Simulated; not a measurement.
The system is BiO.

```
CELL_PARAMETERS angstrom
1.99990 1.15464 3.12233
-1.99990 1.15464 3.12233
0.00000 -2.30928 3.12233
ATOMIC_POSITIONS crystal
Bi 0.00727 0.00727 0.00727
O 0.26773 0.26773 0.26773
```

The cell comes from a database or a generator and needn't be the stable form of this composition.

```yaml
Program: an electronic-structure code
Task: relaxation of cell and atoms
Functional: PBEsol
Potentials_or_basis: built-in PAW
Cutoff: "420 eV (not typed: the program's choice for these potentials)"
k_mesh: 8 × 8 × 8
Occupations: fermi-dirac, width 0.05 eV
Spin: no spin polarisation
```

At the start: volume 21.63 Å³/atom.

Where does the relaxation end?

It ends after 8 steps and the volume is 20.87 Å³/atom (-3.5 %); space group R3m (No. 160, to 0.05 Å).

The path:
| step | energy change (eV) | largest force (eV/Å) | volume (Å³) |
| --- | --- | --- | --- |
| 1 | 0.0000 | 0.0351 | 43.26 |
| 2 | -0.0096 | 0.0087 | 40.60 |
| 3 | -0.0168 | 0.0120 | 41.84 |
| 4 | -0.0169 | 0.0090 | 41.78 |
| 5 | -0.0170 | 0.0008 | 41.78 |
| 6 | -0.0145 | 0.0009 | 41.78 |
| 7 | -0.0146 | 0.0001 | 41.74 |
| 8 | -0.0145 | 0.0000 | 41.74 |

Final structure:
```cif
data_structure
_symmetry_space_group_name_H-M 'P 1'
_symmetry_Int_Tables_number 1
_cell_length_a 3.8371
_cell_length_b 3.8371
_cell_length_c 3.8371
_cell_angle_alpha 62.002
_cell_angle_beta 62.002
_cell_angle_gamma 62.002
_cell_volume 41.74
loop_
_atom_site_label
_atom_site_type_symbol
_atom_site_fract_x
_atom_site_fract_y
_atom_site_fract_z
_atom_site_occupancy
Bi1 Bi 0.00784 0.00784 0.00784 1
O1 O 0.26716 0.26716 0.26716 1
```

Caveat: the plane-wave basis is chosen anew once the cell has moved, so the energies of steps on either side of that aren't comparable; the pressure holds a Pulay correction of +0.3 GPa for the finite cutoff; an odd number of electrons without spin polarisation forces a metal; a magnetic or distorted state may lie lower; the PAW data sets come from PBE, with cores solved anew for the run's functional, which leaves a small shift of forces and pressure.

Timing: the PBEsol cell relaxation behind this (2 atoms in its input) took 16 s on 2 threads of Arm Neoverse V2, with a peak memory of 0.36 GiB. The command was `dft run input.yaml --threads 2 --pin off --max-ram 5632MiB --backend cpu --events-out ev --progress --plain --runs-dir out`. The host was shared with other jobs. The program was a development build.
